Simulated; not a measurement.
Starting structure, O put at a hollow Ba-Ti site (BaTiO₃, Pm-3m (No. 221), (1 1 0) face):

```yaml
crystal:
  lattice:
    - [3.96989, 0.00000, 0.00000]
    - [0.00000, 5.61423, 0.00000]
    - [0.00000, 0.00000, 24.61423]
  atoms:
    - { symbol: Ba, position: [0.00000, 0.50000, 0.34533] }
    - { symbol: Ti, position: [0.50000, 0.00000, 0.34533] }
    - { symbol: O, position: [0.00000, 0.00000, 0.34533] }
    - { symbol: O, position: [0.50000, 0.25000, 0.40235] }
    - { symbol: O, position: [0.50000, 0.75000, 0.40235] }
    - { symbol: Ba, position: [0.00000, 0.00000, 0.45613] }
    - { symbol: Ti, position: [0.50000, 0.50000, 0.45820] }
    - { symbol: O, position: [0.00000, 0.50000, 0.46042] }
    - { symbol: O, position: [0.50000, 0.74945, 0.52227] }
    - { symbol: O, position: [0.50000, 0.25055, 0.52227] }
    - { symbol: Ba, position: [0.00000, 0.50000, 0.56740] }
    - { symbol: Ti, position: [0.50000, 0.00000, 0.57023] }
    - { symbol: O, position: [0.00000, 0.00000, 0.58694] }
    - { symbol: O, position: [0.25000, 0.75000, 0.65845] }
```

Computed with DFT PBEsol, scalar-relativistic, plane waves, PAW. Plane waves to 420 eV, a k mesh through Γ of 7×5×1 on the computed 14-atom cell and Gaussian smearing (0.05 eV); collinear spin. The cell repeats along c with a dipole correction in the vacuum.

Atoms 1, 2, 3, 4, 5 (counted from 1) are held. The cell is fixed. Force threshold 0.03 eV/Å.

```csv
step,E − E_final (eV),largest force (eV/Å)
1,5.105,2.224
2,4.040,2.506
3,3.071,2.781
4,1.947,2.652
5,0.856,2.229
6,0.374,1.729
7,0.179,0.881
8,0.057,0.394
9,0.027,0.258
10,0.002,0.100
11,0.001,0.110
12,0.000,0.022
13,0.000,0.022
```

**Question.** What is the final structure?

**Answer.**
```yaml
crystal:
  lattice:
    - [3.96989, 0.00000, 0.00000]
    - [0.00000, 5.61423, 0.00000]
    - [0.00000, 0.00000, 24.61423]
  atoms:
    - { symbol: Ba, position: [0.00000, 0.50000, 0.34533] }
    - { symbol: Ti, position: [0.50000, 0.00000, 0.34533] }
    - { symbol: O, position: [0.00000, 0.00000, 0.34533] }
    - { symbol: O, position: [0.50000, 0.25000, 0.40235] }
    - { symbol: O, position: [0.50000, 0.75000, 0.40235] }
    - { symbol: Ba, position: [0.00038, 0.99927, 0.46016] }
    - { symbol: Ti, position: [0.50066, 0.48743, 0.46052] }
    - { symbol: O, position: [0.99973, 0.50012, 0.45801] }
    - { symbol: O, position: [0.50042, 0.75973, 0.51376] }
    - { symbol: O, position: [0.49959, 0.27014, 0.51981] }
    - { symbol: Ba, position: [0.00008, 0.49674, 0.57858] }
    - { symbol: Ti, position: [0.50041, 0.95813, 0.57210] }
    - { symbol: O, position: [0.99960, 0.02054, 0.57501] }
    - { symbol: O, position: [0.50016, 0.73555, 0.62143] }
```

The end is the local minimum or symmetric point that this start leads to. The slab is only 5.6 Å thick, so the energy isn't converged with thickness.

Cost: 1 run of about 45 core-minutes, on Intel Xeon Platinum 8488C (Sapphire Rapids) (shared hosts).